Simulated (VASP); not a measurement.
BaZn2P2 under changes of volume

One of the cells (20.939 Å³/atom); the others are scaled copies at fixed shape and fractional positions:

```xyz
5
Lattice="-1.9960 1.9960 6.5696 1.9960 -1.9960 6.5696 1.9960 1.9960 -6.5696" Properties=species:S:1:pos:R:3 pbc="T T T"
Ba    0.0000    0.0000    0.0000
Zn    1.9960    0.0000    3.2848
Zn    0.0000    1.9960    3.2848
P     0.0000    0.0000    8.3999
P     0.0000    0.0000    4.7393
```

| Item | Value |
| --- | --- |
| Program | VASP 6.6.1 |
| Functional | PBE |
| Potentials or basis | VASP PAW PBE potentials, release 64 (Ba_sv, Zn, P) |
| Cutoff | 520 eV |
| k mesh | 9 × 9 × 9 |
| Occupations | fermi-dirac, width 0.05 eV |
| Spin | no spin polarisation |

```tsv
volume (Å³/atom)	energy over the lowest point (meV/atom)	pressure (GPa)	largest force (eV/Å)
20.084	26.43	5.7	0.296
20.512	?	?	?
20.939	5.21	2.3	0.066
21.794	0.00	-0.3	0.129
22.221	2.41	-1.5	0.215
```

Problem. What does the run at 20.512 Å³/atom give?

Solution. Energy over the lowest point 13.60 meV/atom; pressure 3.9 GPa; largest force 0.176 eV/Å.

Worked out: A Birch-Murnaghan fit of order 2 (a polynomial in V^(-2/3)) to the other rows has its minimum at 21.68 Å³/atom with B0 = V·E''(V) = 64 GPa at fixed shape and positions, which overstates the stiffness. It gives 13.61 meV/atom at 20.512 Å³/atom, against the run's 13.60, and -dE/dV = 3.9 GPa, against 3.9.

Energies are extrapolated to zero smearing.

Cost: 5 timed runs behind this (PBE equation of state; inputs of 5 atoms) took 7.3 to 7.6 min of wall time each (median 7.5 min), on one MPI rank of Intel Xeon Platinum 8559C (Emerald Rapids). Launch command: `mpirun -np 1 vasp_std > vasp.out`. The hosts were shared with other jobs.
